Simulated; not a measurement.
## BaH2 — coordination and 2H quadrupole coupling

Cell: a computed structure from the Materials Project (it need not be an observed phase).

Space group Pnma (No. 62); a = 6.8428, b = 4.1783, c = 7.8908 Å.

```
site  Wyckoff  site symmetry       x       y       z
  Ba       4c            .m.  0.7605  0.2500  0.3871
  H5       4c            .m.  0.5282  0.2500  0.6808
  H9       4c            .m.  0.3549  0.7500  0.9284
```

One atom of each set is listed.

Computed with an electronic-structure code: DFT, PBE, plane waves and PAW, scalar-relativistic, 420 eV cutoff, Γ-centred 4×7×4 k-points, Fermi–Dirac smearing 0.02 eV.

Q(2H) = 2.858 mb.

(1) Order the H environments from the weakest to the strongest quadrupole coupling.
A. H5: 5 Ba at 2.81–3.02 Å
B. H9: 4 Ba at 2.61–2.65 Å

Answers

(1) A (0.002 MHz, η = 0.34), B (0.004 MHz, η = 0.52).

Without spin–orbit coupling (the program notes it for Ba) the gradients can shift by some per cent, and by up to a factor of two, as the program warns.

The run behind this (12 atoms in its input) took 22 s on one thread of Arm Neoverse V1. Command: `dft run input.yaml --threads 1 --pin off --max-ram 2560MiB --backend cpu --events-out ev --progress --plain --runs-dir out`. The host was shared with other jobs. The program was a development build.
